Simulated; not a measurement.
Runs of the program on CdSe. It takes space group F-43m (No. 216, cubic). Conventional cell: a = 6.141 Å, b = 6.141 Å, c = 6.141 Å, α = 90.00°, β = 90.00°, γ = 90.00°. Cd (site symmetry -43m) has 4 Se at 2.66 Å as nearest neighbours. Se (site symmetry -43m) is surrounded by 4 Cd at 2.66 Å. Measurements of this composition are mostly on another form, of space group No. 186.

```tsv
task	level	cell	k mesh	cutoff (eV)	smearing	gap on the mesh (eV)	pressure (GPa)	relaxed volume (Å³/atom)
band structure	revPBE	as given	8 × 8 × 8	266	fermi-dirac 0.05 eV	0.68	2.7	-
relaxation of cell and atoms	BLYP+D4	relaxed	8 × 8 × 8	-	fermi-dirac 0.05 eV	0.46	0.0	29.06
single point	PBEsol	atoms moved at random, drawn with an rms of 0.15 Å	8 × 8 × 8	387	gaussian 0.1 eV	0.56	3.3	-
band structure	RPBE	as given	8 × 8 × 8	266	fermi-dirac 0.05 eV	0.73	(a)	-
relaxation of cell and atoms	revPBE+D3(BJ)	relaxed	8 × 8 × 8	-	fermi-dirac 0.05 eV	0.73	0.0	28.23
elastic constants	PBEsol	as given	6 × 6 × 6	288	fermi-dirac 0.05 eV	0.42	-1.4	-
relaxation of cell and atoms	BLYP+D3(BJ)	relaxed	8 × 8 × 8	-	fermi-dirac 0.05 eV	(b)	0.0	28.59
band structure	r2SCAN	as given	8 × 8 × 8	266	fermi-dirac 0.05 eV	1.04	-0.2	-
```

Alike in all rows: potentials or basis all-electron LAPW, scalar-relativistic; no spin polarisation; basis error allowed 0.001 eV/atom.

Estimate the missing entries.

(a) 3.2; (b) 0.50.

Caveats: forces of over 1 eV/Å show positions far from the minimum, so gaps and moduli don't describe the material at rest (some runs).

A k mesh can miss the band edges, and the runs leave out spin-orbit coupling on Cd, Se.

The runs don't all hold the same shells in valence.

Runs at the PBE level aren't shown here.

Time and hardware: 8 timed runs behind this (inputs of 2 atoms) took 19 s to 3.3 min of wall time each (median 31 s), on one thread of various Arm Neoverse and Intel Xeon processors. Of these: revPBE band structure, 19 s; RPBE band structure, 21 s; r2SCAN band structure, 27 s; BLYP+D3(BJ) cell relaxation, 35 s; PBEsol elastic-constant run, 93 s; PBEsol single point, 3.3 min. Each time covers all that its run computed. The hosts were shared, so the times are rough. The program was a development build.
